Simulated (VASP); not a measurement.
Runs of VASP 6.6.1 on LaS. Symmetry: Fm-3m, No. 225, cubic system. Conventional cell: a = 5.883 Å, b = 5.883 Å, c = 5.883 Å, α = 90.00°, β = 90.00°, γ = 90.00°. Around La (site symmetry m-3m) lie 6 S at 2.94 Å. S (site symmetry m-3m) has 6 La at 2.94 Å as nearest neighbours. The cell is a database's computed one.

```tsv
task	level	potentials or basis	cell	k mesh	cutoff (eV)	mesh quality	gap on the mesh (eV)	pressure (GPa)	relaxed volume (Å³/atom)
relaxation of cell and atoms	PBEsol	VASP PAW PBE potentials, release 64 (La, S)	relaxed	12 × 12 × 12	300	not flagged	none	0.0	24.39
relaxation of cell and atoms	RPBE	VASP PAW PBE potentials, release 64 (La, S)	relaxed	12 × 12 × 12	600	not flagged	none	0.0	(a)
single point	PBEsol	VASP PAW PBE potentials, release 64 (La, S)	as given	12 × 12 × 12	520	not flagged	none	-3.4	-
relaxation of cell and atoms	PBEsol	VASP PAW PBE potentials, release 64 (La, S)	relaxed	12 × 12 × 12	580	not flagged	none	0.0	24.44
relaxation of cell and atoms	PBEsol	VASP PAW PBE potentials, release 64 (La, S)	relaxed	12 × 12 × 12	600	not flagged	none	0.0	24.44
relaxation of cell and atoms	LDA	VASP PAW LDA potentials, release 64 (La, S)	relaxed	12 × 12 × 12	600	not flagged	none	0.0	23.98
relaxation of cell and atoms	PBEsol	VASP PAW PBE potentials, release 64 (La, S)	relaxed	4 × 4 × 4	600	coarse	none	0.0	(b)
```

Alike in all rows: no spin polarisation; smearing gaussian 0.1 eV.

Estimate the missing entries.

(a) 25.99; (b) 24.46.

Caveats: some runs use coarse meshes; the PAW data sets were made with another functional, which shifts forces and pressure a little (some runs); the cutoff is under 1.25 times the usual one of these potentials, so pressure, stress and relaxed cells hold a basis-set (Pulay) error (some runs).

A k mesh can miss the band edges, and the runs leave out spin-orbit coupling on La.

A gap of «none» marks a metal or a gap under the smearing width.

Runs at the PBE level aren't shown here.

Wall time of the runs with 2 atoms in the input: PBEsol single point, 42 s; PBEsol cell relaxation (4 runs), 54 s to 4.5 min each; RPBE cell relaxation, 3.7 min; LDA cell relaxation, 5.6 min. They ran on one MPI rank of Intel Xeon 6975P-C (Granite Rapids). Launch command: `mpirun -np 1 vasp_std > vasp.out`. Each time covers all that its run computed. The hosts were shared, so the times are rough.
